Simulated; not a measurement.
# HoTe3 polymorphs, one row open

Level of theory: DFT PBE, scalar-relativistic, plane waves, PAW, and for the lanthanide a 4f-in-core norm-conserving potential. Settings: cutoff 690 eV, Γ-centred meshes spaced at most about 0.3 Å⁻¹, and about 0.25 Å⁻¹ or finer for metals (2π included), Gaussian smearing. No spin polarisation.

These are static total energies at zero pressure. Rows are sorted by volume; energies count from the lowest form computed. Coordination counts Te atoms around Ho (those within 1.25 times the shortest such distance or 1.15 times the sum of covalent radii, 1.27 where that leaves under three; a plus sign parts nearer from farther groups).

```
row                          form    source  atoms  coordination  V (Å³/atom)  gap on mesh (eV)  ΔE (meV/atom)
  1       BiF3 (D0_3) type, Fm-3m  invented      4        Ho 8+6         28.3                 0              ?
  2  Ni3Sn (D0_19) type, P6_3/mmc  invented      8         Ho 12         28.5                 0            419
  3      Cu3Au (L1_2) type, Pm-3m  invented      4         Ho 12         28.7                 0            563
  4                          Cmcm       COD      8          Ho 9         31.3                 0              0
  5                         Im-3m  invented      4          Ho 6         32.4                 0            368
```

The cell of row 1:

```
CELL_PARAMETERS angstrom
0.00000 3.84020 3.84020
3.84020 0.00000 3.84020
3.84020 3.84020 0.00000
ATOMIC_POSITIONS crystal
Ho 0.00000 0.00000 0.00000
Te 0.50000 0.50000 0.50000
Te 0.75000 0.75000 0.75000
Te 0.25000 0.25000 0.25000
```

Question: Estimate the missing energy, and say where the row ranks.

Answer: 0.53 eV/atom, which puts it above row 2 and below row 3. Counting Te atoms around Ho, row 1 has Ho 8+6 and the lowest form (row 4) has Ho 9.

The lowest form is a structure that the Crystallography Open Database (COD) lists.

No dispersion correction is applied, so the spacing and binding between layers, chains or molecules are poorly described (Cmcm), and this can change margins and order among such cells. Spin–orbit coupling, which can matter for Te, is left out. In Im-3m, Fm-3m, Pm-3m an odd number of valence electrons (the lanthanide is held trivalent, its 4f shell in the core) allows no gap without spin; another valence of the lanthanide, a larger cell or a magnetic state could open one. Cells relaxed within their symmetry can be saddle points. Some types were kept out of the candidates beforehand, so the set may lack a known form.

The lanthanide is trivalent by construction, without f bands, f moments or other valences.
